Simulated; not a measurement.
**Nb, bcc: geometry optimisation**

Method: DFT, PBEsol, plane waves (420 eV) with PAW, scalar-relativistic. The PAW files were generated under PBE, with cores re-solved for the functional.

k-point mesh 13×13×13, Fermi-Dirac smearing 0.05 eV, starting moments 1.00 μB. Cell and atoms relax.

Starting structure:

```yaml
crystal:
  lattice:
    - [-1.6502, 1.6502, 1.6502]
    - [1.6502, -1.6502, 1.6502]
    - [1.6502, 1.6502, -1.6502]
  atoms:
    - { symbol: Nb, position: [0.0, 0.0, 0.0], spin: 1.0 }
hamiltonian:
  xc: pbesol
  pseudopotentials:
    kind: paw
    paw:
      Nb: "pseudopotentials/Nb.paw"
basis:
  ecutwfc: 420
  fft_grid_basis: typed
kpoints:
  mp_grid: { grid: [13, 13, 13], shift: [0, 0, 0] }
magnetization:
  spin_polarized: true
scf:
  occupations: { method: fermi_dirac, width: 0.05 }
relax:
  max_steps: 60
  f_tol: 0.01
  cell: {}
```

Q: The pressure at the start is -5.0 GPa. By how much does the volume change?

A: From 17.98 to 17.46 Å³ per atom, -2.8 %. The final cell has a = 3.269 Å.

Q: How much energy does the relaxation gain?

A: 8.2 meV per atom.

Q: Which magnetic state does it end in?

A: non-magnetic.

The PBEsol relaxation behind this took 3.9 s of wall time on 4 threads (processor not recorded). The program was a development build.
